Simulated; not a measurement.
# Trial inputs on CrAgS2

All trials start from this input:

```yaml
crystal:
  lattice:
    - [1.7486984309, 1.0096115098, 6.827]
    - [-1.7486984309, 1.0096115098, 6.827]
    - [0.0, -2.0192230197, 6.827]
  atoms:
    - { symbol: Cr, position: [0.0, 0.0, 0.0], spin: 3.0 }
    - { symbol: Ag, position: [0.156, 0.156, 0.156] }
    - { symbol: S, position: [0.2713, 0.2713, 0.2713] }
    - { symbol: S, position: [0.7341, 0.7341, 0.7341] }
basis:
  ecutwfc: 420
kpoints:
  mp_grid: { grid: [6, 6, 6] }
hamiltonian:
  xc: pbe
scf:
  occupations: { method: gaussian, width: 0.1 }
  lower_state_search: "off"
output:
  forces: true
  stress: true
  eigenvalues: true
  populations: true
magnetization:
  spin_polarized: true
```

Command:

```bash
dft run input.yaml --threads 1 --pin off --max-ram 1331MiB --backend cpu --events-out ev --progress --plain --runs-dir out
```

The run converges in 13 SCF iterations on 32 irreducible k-points: pressure 1.15 GPa, largest force 0.545 eV/Å, gap on the sampled k-points 0.72 eV, cell moment 3.00 μB.

These settings were drawn at random to show what each does; none of the numbers is a converged property of the crystal. Each trial's input is given as a difference from the reference's; energies are extrapolated to zero smearing where there is one, and pressure is positive in compression.

Question: Trial 1 (origin moved):

```diff
 crystal:
   atoms:
-    - { symbol: Cr, position: [0.0, 0.0, 0.0], spin: 3.0 }
-    - { symbol: Ag, position: [0.156, 0.156, 0.156] }
-    - { symbol: S, position: [0.2713, 0.2713, 0.2713] }
-    - { symbol: S, position: [0.7341, 0.7341, 0.7341] }
+    - { symbol: Cr, position: [0.314, 0.189, 0.977], spin: 2.93 }
+    - { symbol: Ag, position: [0.47, 0.345, 1.133] }
+    - { symbol: S, position: [0.5853, 0.4603, 1.2483] }
+    - { symbol: S, position: [1.0481, 0.9231, 1.7111] }
 kpoints:
-  mp_grid: { grid: [6, 6, 6] }
+  mp_grid: { kspacing: 1.5 }
 scf:
+  convergence: { dr2_threshold: "1e-2 eV" }
```

How does this run end?

Answer: The run converges in 8 SCF iterations on 4 irreducible k-points: energy 147 meV per atom above the reference, pressure 2.95 GPa, largest force 1.250 eV/Å, gap on the sampled k-points 0.86 eV, cell moment 3.00 μB. It warns that the SCF threshold is loose for the forces; that the state wasn't tested for a lower one; that the SCF threshold is loose for the stress.

Question: Trial 2:

```diff
 crystal:
   atoms:
-    - { symbol: Cr, position: [0.0, 0.0, 0.0], spin: 3.0 }
+    - { symbol: Cr, position: [0.0, 0.0, 0.0], spin: 2.93 }
-basis:
-  ecutwfc: 420
+basis: {}
 kpoints:
-  mp_grid: { grid: [6, 6, 6] }
+  mp_grid: { grid: [2, 3, 4] }
 hamiltonian:
+  pseudopotentials: { kind: nc }
```

What happens?

Answer: The run converges in 14 SCF iterations on 14 irreducible k-points: at 1279 eV, the cutoff that these potentials take when none is typed, pressure 1.09 GPa, largest force 0.577 eV/Å, gap on the sampled k-points 0.80 eV, cell moment 3.00 μB. It warns that the mesh lowers the symmetry.

Question: Trial 3:

```diff
 crystal:
   atoms:
-    - { symbol: Cr, position: [0.0, 0.0, 0.0], spin: 3.0 }
+    - { symbol: Cr, position: [0.0, 0.0, 0.0], spin: 2.93 }
 basis:
-  ecutwfc: 420
+  ecutwfc: 320
```

How does this run end?

Answer: The run converges in 13 SCF iterations on 32 irreducible k-points: energy 37.7 meV per atom above the reference, pressure 1.13 GPa, largest force 0.553 eV/Å, gap on the sampled k-points 0.72 eV, cell moment 3.00 μB. It warns that the cutoff lies under the recommended one, 420 eV for these potentials.

Question: Trial 4:

```diff
 crystal:
   atoms:
-    - { symbol: Cr, position: [0.0, 0.0, 0.0], spin: 3.0 }
+    - { symbol: Cr, position: [0.0, 0.0, 0.0], spin: 2.93 }
 basis:
-  ecutwfc: 420
+  ecutwfc: "9 Ha"
 kpoints:
-  mp_grid: { grid: [6, 6, 6] }
+  mp_grid: { grid: [1, 3, 2] }
 hamiltonian:
-  xc: pbe
+  xc: lda
+  hubbard: { sites: [{ species: Ag, l: d, u_eff: 0.56 }] }
 scf:
-  occupations: { method: gaussian, width: 0.1 }
+  occupations: { method: cold, width: 0.25 }
```

How does this run end?

Answer: The run converges in 20 SCF iterations on 4 irreducible k-points: pressure -5.21 GPa (unreliable at so low a cutoff), largest force 1.012 eV/Å (unreliable too), gap on the sampled k-points 0.73 eV, cell moment 3.00 μB, smearing narrowed by the program to 0.0937 eV. It warns that the cutoff lies under the recommended one, 420 eV for these potentials; that the state wasn't tested for a lower one; that the mesh lowers the symmetry. Under a U the state reached may not be the lowest.

Question: Trial 5:

```diff
 crystal:
   atoms:
-    - { symbol: Cr, position: [0.0, 0.0, 0.0], spin: 3.0 }
+    - { symbol: Cr, position: [0.0, 0.0, 0.0], spin: 2.93 }
 basis:
-  ecutwfc: 420
+  ecutwfc: "18 Ha"
 kpoints:
-  mp_grid: { grid: [6, 6, 6] }
+  mp_grid: { grid: [4, 4, 1] }
 scf:
+  max_iter: 80
+  convergence: { dr2_threshold: "1e-11 eV" }
```

What does the program give?

Answer: The run converges in 17 SCF iterations on 7 irreducible k-points: energy 52.3 meV per atom above the reference, pressure 2.01 GPa, largest force 0.612 eV/Å, gap on the sampled k-points 0.81 eV, cell moment 3.00 μB. It warns that the mesh lowers the symmetry.

Question: Trial 6:

```diff
 crystal:
   atoms:
-    - { symbol: Cr, position: [0.0, 0.0, 0.0], spin: 3.0 }
+    - { symbol: Cr, position: [0.0, 0.0, 0.0], spin: 2.93 }
 hamiltonian:
+  dispersion: d4
```

What does the program give?

Answer: The run converges in 13 SCF iterations on 32 irreducible k-points: pressure -2.64 GPa, largest force 0.553 eV/Å, gap on the sampled k-points 0.72 eV, cell moment 3.00 μB.

Wall-clock times with 4 atoms in the input: LDA+U single point, 2.5 s; PBE single point (5 runs), 1.4 to 18 s each; PBE+D4 single point, 9.9 s. They ran on one thread (processor not recorded). Each time covers all that its run computed. The program was a development build.
